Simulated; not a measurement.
Level of theory: DFT PBE, scalar-relativistic, plane waves, PAW. All cells share a 420 eV cutoff and Γ-centred k meshes spaced at most about 0.3 Å⁻¹ (about 0.25 or finer for metals, 2π included). No spin polarisation.

All energies are static (0 K, no zero-point motion).

Two relaxed structures of NaBi:

A.

```
CELL_PARAMETERS angstrom
3.42376 0.00000 0.00000
0.00000 3.42376 0.00000
0.00000 0.00000 4.95470
ATOMIC_POSITIONS crystal
Na 0.50000 0.50000 0.50000
Bi 0.00000 0.00000 0.00000
```

B.

```
CELL_PARAMETERS angstrom
0.00000 3.95856 3.95856
3.95856 0.00000 3.95856
3.95856 3.95856 0.00000
ATOMIC_POSITIONS crystal
Na 0.00000 0.00000 0.00000
Na 0.25000 0.25000 0.25000
Bi 0.50000 0.50000 0.50000
Bi 0.75000 0.75000 0.75000
```

Question: Which is lower in energy, and by how much?

Answer: A is lower, by 96 meV/atom. A has the CuAu (L1_0) type, space group P4/mmm (No. 123), 29.0 Å³/atom and no gap on its mesh; B has the NaTl (B32) type, space group Fd-3m (No. 227), 31.0 Å³/atom and no gap. Counting all near atoms (those within 1.25 times the shortest distance at each site; a plus sign parts nearer from farther groups), A has Na 12, Bi 12 and B has Na 8+6, Bi 8+6. The denser one is the lower, and pressure would at first widen the difference. Origin: A, reached from a Materials Project cell; B, invented.

Spin–orbit coupling, which can matter for Bi, is left out. Cells relaxed within their symmetry can be saddle points.
